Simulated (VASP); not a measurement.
LiO:

```
CELL_PARAMETERS angstrom
3.15938 0.00000 0.00000
-1.57969 2.73610 0.00000
0.00000 0.00000 7.68889
ATOMIC_POSITIONS crystal
Li 0.00000 0.00000 0.00000
Li 0.00000 0.00000 0.50000
Li 0.33333 0.66667 0.25000
Li 0.66667 0.33333 0.75000
O 0.33333 0.66667 0.64969
O 0.66667 0.33333 0.14969
O 0.66667 0.33333 0.35031
O 0.33333 0.66667 0.85031
```

The cell comes from a database or a generator and needn't be the stable form of this composition.

```yaml
Program: VASP 6.6.1
Task: relaxation of cell and atoms
Functional: PBE
Dispersion: D3(BJ)
Potentials_or_basis: VASP PAW PBE potentials, release 64 (Li_sv, O)
Cutoff: 600 eV
k_mesh: 12 × 12 × 4
Occupations: gaussian, width 0.02 eV
Spin: no spin polarisation
```

At the start: pressure -4.1 GPa; volume 8.31 Å³/atom.

Q: Where does the relaxation end?

A: Over 7 steps the energy falls by 7.0 meV/atom and the volume is 7.83 Å³/atom (-5.8 %); space group P6_3/mmc (No. 194, to 0.05 Å).

Step by step:
```tsv
step	energy change (eV)	largest force (eV/Å)	pressure (GPa)	volume (Å³)
1	0.0000	0.1250	-4.07	66.47
2	-0.0413	0.1168	-1.99	64.46
3	-0.0540	0.1014	0.29	62.69
4	-0.0540	0.1081	0.05	62.77
5	-0.0547	0.0984	-0.40	62.76
6	-0.0550	0.0281	-0.26	62.77
7	-0.0560	0.0092	-0.06	62.63
```

Final structure:
```cif
data_structure
_symmetry_space_group_name_H-M 'P 1'
_symmetry_Int_Tables_number 1
_cell_length_a 3.0999
_cell_length_b 3.0999
_cell_length_c 7.5263
_cell_angle_alpha 90.000
_cell_angle_beta 90.000
_cell_angle_gamma 120.000
_cell_volume 62.63
loop_
_atom_site_label
_atom_site_type_symbol
_atom_site_fract_x
_atom_site_fract_y
_atom_site_fract_z
_atom_site_occupancy
Li1 Li 0.00000 0.00000 0.00000 1
Li2 Li 0.00000 0.00000 0.50000 1
Li3 Li 0.33333 0.66667 0.25000 1
Li4 Li 0.66667 0.33333 0.75000 1
O1 O 0.33333 0.66667 0.64742 1
O2 O 0.66667 0.33333 0.14742 1
O3 O 0.66667 0.33333 0.35258 1
O4 O 0.33333 0.66667 0.85258 1
```

Caveat: the cutoff is under 1.25 times the usual one of these potentials, so pressure, stress and relaxed cells hold a basis-set (Pulay) error.

Time and hardware: the PBE+D3(BJ) cell relaxation behind this (8 atoms in its input) took 6.4 min on one MPI rank of Intel Xeon 6975P-C (Granite Rapids). The command was `mpirun -np 1 vasp_std > vasp.out`. The host was shared, so the time is rough.
